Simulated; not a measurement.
# CuI: all-electron results

```
Cu I
1.0
     4.24370    0.00000    0.00000
    -2.12185    3.67515    0.00000
     0.00000    0.00000    6.98836
Cu I
2 2
Direct
  0.66667 0.33333 0.87268
  0.33333 0.66667 0.37268
  0.66667 0.33333 0.50232
  0.33333 0.66667 0.00232
```

Atom numbers follow the list: Cu1, Cu2, I3, I4.

The conventional cell has a = 4.244 Å, b = 4.244 Å, c = 6.988 Å, α = 90.00°, β = 90.00°, γ = 120.00°. Cu (atom 1) is surrounded by 4 I at 2.59 to 2.61 Å. I (atom 3) has 4 Cu at 2.59 to 2.61 Å as nearest neighbours.

The cell is the one relaxed in the Materials Project (mp-569346), not relaxed further here; entries there can be hypothetical.

Spin–orbit coupling is left out, though it moves levels of the heavy atoms by tenths of an eV or more.

Methods: DFT, PBE, all-electron LAPW, scalar-relativistic; DFT, PBE, PAW with the program's default frozen-core files, scalar-relativistic; DFT, PBE, all-electron PAW with datasets made for the crystal, scalar-relativistic.

For LAPW: a Γ-centred 7×7×4 k mesh, Fermi–Dirac smearing of 0.02 eV, basis error target 0.5 meV/atom, no spin polarisation. PAW takes a cutoff of 420 eV at this cell. The crystal-made all-electron datasets (AE datasets) take a cutoff of 220 eV at this cell. The runs share mesh, smearing and spin set-up. Values come from LAPW unless marked.

No spin–orbit coupling: at heavy atoms the gradients can be off by tens of per cent for that reason.

```yaml
Löwdin_charges_with_0.36_e_of_the_cell_spilling_out_of_the_atomic_basis_so_their_sizes_and_signs_hang_on_that_basis: Cu1 0.45, I3 -0.27 e
Volume_per_atom: 27.25 Å³
```

Give the computed value. Largest force.

0.045 eV/Å on Cu1.

Bader charges (from the PAW run): what does the calculation give?

Cu1 +0.31, I3 -0.31 e.

Pressure at this cell: what does the calculation give?

12.9 kbar.

Stress xx, yy, zz (compression positive): what does the calculation give?

1.17, 1.17, 1.52 GPa.

Predict this quantity. Field gradients Vzz (crystal-made datasets).

Cu1 -0.22 (η = 0.00), I3 1.98 (η = 0.00) in 10²¹ V/m².

Band gap: what does the calculation give?

1.22 eV, direct at Γ.

Timing: 3 timed runs behind this (inputs of 4 atoms) needed 77 s to 3.1 min of wall time each, on one thread (processor not recorded). Launch command: `dft run input.yaml --threads 1 --pin off --max-ram 4096MiB --backend cpu --events-out ev --progress --plain --runs-dir out`. The program was a development build.
